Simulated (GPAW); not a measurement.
Crystal: TiSe2.

```
CELL_PARAMETERS angstrom
3.53600 0.00000 0.00000
-1.76800 3.06227 0.00000
0.00000 0.00000 6.00400
ATOMIC_POSITIONS crystal
Se 0.66667 0.33333 0.74480
Se 0.33333 0.66667 0.25520
Ti 0.00000 0.00000 0.00000
```

Base run:

* Program: GPAW 26.7.0
* Functional: SCAN
* Potentials or basis: GPAW PAW data sets (gpaw-data 1.2.1)
* Cutoff: 600 eV
* Basis: pw
* k mesh: 6 × 6 × 3
* Occupations: fermi-dirac, width 0.05 eV
* Spin: spin-orbit coupling, no magnetisation

Its results: pressure 0.4 GPa; largest force 0.133 eV/Å.

Question: The run is repeated on the same cell with these changes: functional from SCAN to M06-L. What comes out?

Answer: Pressure 1.5 GPa; largest force 0.326 eV/Å.

Caveats: spin-orbit coupling was added after a scalar SCF, so levels and gaps hold it while energy, forces, pressure and moments don't; the PAW data sets were made with another functional, which shifts forces and pressure a little.

Wall-clock times with 3 atoms in the input: SCAN band structure, 2.1 min; M06-L band structure, 2.5 min. They ran on one thread of Intel Xeon Platinum 8488C (Sapphire Rapids). The times give a sense of scale, and aren't a controlled comparison. The hosts were shared, so the times are rough.
